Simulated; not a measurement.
The system is MoW.

```xyz
2
Lattice="1.5793 -2.2343 0.0000 1.5793 2.2343 0.0000 0.0000 0.0000 4.4866" Properties=species:S:1:pos:R:3 pbc="T T T"
W     1.5793    0.0000    2.2433
Mo    0.0000    0.0000    0.0000
```

The cell comes from a database or a generator and needn't be the stable form of this composition.

```yaml
Program: an electronic-structure code
Task: relaxation of cell and atoms
Functional: PBEsol
Potentials_or_basis: built-in PAW
Cutoff: "420 eV (not typed: the program's choice for these potentials)"
k_mesh: 10 × 10 × 6
Occupations: fermi-dirac, width 0.05 eV
Spin: no spin polarisation
```

At the start: volume 15.83 Å³/atom.

**Question.** How do energy, volume and symmetry change on relaxing?

**Answer.** It ends after 6 steps and the volume is 15.52 Å³/atom (-1.9 %); space group Cmmm (No. 65, to 0.05 Å).

The path:
| step | energy change (eV) | largest force (eV/Å) | volume (Å³) |
| --- | --- | --- | --- |
| 1 | 0.0000 | 0.0000 | 31.66 |
| 2 | -0.0117 | 0.0000 | 31.09 |
| 3 | -0.0117 | 0.0000 | 31.05 |
| 4 | -0.0119 | 0.0000 | 31.04 |
| 5 | -0.0119 | 0.0000 | 31.05 |
| 6 | -0.0117 | 0.0000 | 31.05 |

Final structure:
```cif
data_structure
_symmetry_space_group_name_H-M 'P 1'
_symmetry_Int_Tables_number 1
_cell_length_a 2.7215
_cell_length_b 2.7215
_cell_length_c 4.4432
_cell_angle_alpha 90.000
_cell_angle_beta 90.000
_cell_angle_gamma 109.377
_cell_volume 31.05
loop_
_atom_site_label
_atom_site_type_symbol
_atom_site_fract_x
_atom_site_fract_y
_atom_site_fract_z
_atom_site_occupancy
W1 W 0.50000 0.50000 0.50000 1
Mo1 Mo 0.00000 0.00000 0.00000 1
```

Caveat: the plane-wave basis is chosen anew once the cell has moved, so the energies of steps on either side of that aren't comparable; the PAW data sets come from PBE, with cores solved anew for the run's functional, which leaves a small shift of forces and pressure.

Cost: the PBEsol cell relaxation behind this (2 atoms in its input) took 18 s (wall time) on 2 threads of Arm Neoverse V1, with a peak memory of 0.37 GiB. The command was `dft run input.yaml --threads 2 --pin off --max-ram 5632MiB --backend cpu --events-out ev --progress --plain --runs-dir out`. The host was shared, and the program was a development build.
